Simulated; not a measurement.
Input for the program (plane-wave DFT), SrHg:

```yaml
crystal:
  lattice:
    - [3.8361257189, 0.0, 0.0]
    - [0.0, 3.8361257189, 0.0]
    - [0.0, 0.0, 3.8361257189]
  atoms:
    - { symbol: Sr, position: [0.5, 0.5, 0.5] }
    - { symbol: Hg, position: [0.0, 0.0, 0.0] }
basis:
  ecutwfc: 420
kpoints:
  mp_grid: { grid: [4, 4, 4] }
hamiltonian:
  xc: pbe
scf:
  occupations: { method: cold, width: 0.014 }
  mixing: { preconditioner: none, globalisation: backtrack }
  initial_density: { chi_scale: 0, normalization: atom }
  max_iter: 85
output:
  forces: true
  stress: true
  eigenvalues: true
```

Command:

```bash
dft run input.yaml --threads 1 --pin off --max-ram 1331MiB --backend cpu --events-out ev --progress --plain --runs-dir out
```

Output, shortened (HF is the Harris–Foulkes energy, dr2 the density residual in eV):

```text
Pseudopotential: Sr, paw, valence charge 10, recommended cutoff 420 eV (normal)
Pseudopotential: Hg, paw, valence charge 20, recommended cutoff 420 eV (normal)
Crystal: 2 atoms, lattice volume = 56.452 Å³
Basis set: ecut = 420 eV, 1141 PW (Γ), exchange–correlation on 54×54×54 points (8 copies of the dense FFT grid, shifted against one another)
Bands: 19, of which v1, the nominal top of the filled ones, is band 15 counted from 1 (14 counted from 0)
Symmetry: 48 space group operations
Space group: Pm-3m (ITA 221), of the structure as read, at distance tolerance 3.8e-5 Å
k-points: 10 of 64
Initial density: superposition of atomic densities
SCF iter   1: HF=-17358.851831 eV  Δρ=3.44e-2  dr2=9.93e-1
SCF iter   2: F=-17358.480582 eV  HF=-17358.616879 eV  S|Δr|=    0.00e0  Δρ=1.69e-2  dr2=1.49e-1  κ⁻¹=1.0e0(r=1)
SCF iter   3: F=-17358.567839 eV  HF=-17358.567329 eV  S|Δr|=    0.00e0  Δρ=3.62e-3  dr2=4.38e-3  κ⁻¹=3.3e-3(r=2)
SCF iter   4: F=-17358.568176 eV  HF=-17358.568137 eV  S|Δr|=    0.00e0  Δρ=5.99e-4  dr2=1.76e-4  κ⁻¹=9.3e-5(r=3)
SCF iter   5: F=-17358.568199 eV  HF=-17358.568210 eV  S|Δr|=    0.00e0  Δρ=1.33e-4  dr2=1.45e-5  κ⁻¹=7.0e-7(r=4)
SCF iter   6: F=-17358.568206 eV  HF=-17358.568206 eV  S|Δr|=    0.00e0  Δρ=2.33e-5  dr2=1.22e-7  κ⁻¹=7.2e-8(r=5)
SCF iter   7: F=-17358.568206 eV  HF=-17358.568206 eV  S|Δr|=    0.00e0  Δρ=2.38e-6  dr2=3.11e-9
SCF 1 converged in 7 iterations: F = -17358.568206 eV  dr2 = 3.11e-9
SCF converged after 7 iterations
Stability not checked: this state was not tested for a lower state beside it, because cold or Methfessel-Paxton smearing, or corrected tetrahedra, fill the levels in a way that the test cannot read (fill_not_monotonic; see scf.lower_state_search)
Free energy (F): -17358.568206 eV
E sigma→0 (E₀):  -17358.568105 eV
Entropy (-TS):   -0.000303 eV (-0.151 meV/atom)
Fermi energy:    11.854404 eV
--- Forces (eV/Å), atoms counted from 1 ---
  atom   1  Sr    -0.00000000     0.00000000     0.00000000
  atom   2  Hg    -0.00000000     0.00000000     0.00000000
--- Stress (GPa, compression-positive) ---
        5.841031       0.000000       0.000000
        0.000000       5.841031       0.000000
        0.000000       0.000000       5.841031
  P = ⅓ Tr σ = 5.8410 GPa (58.410 kbar)
```

The inputs are trials, many of them unsound on purpose. Their numbers show the effect of the settings and aren't properties of the material.

Timing: of two timed runs behind this (PBE single point; inputs of 2 atoms), the shorter took 1.8 s of wall time and the longer 2.1 s, on one thread (processor not recorded). The program was a development build.
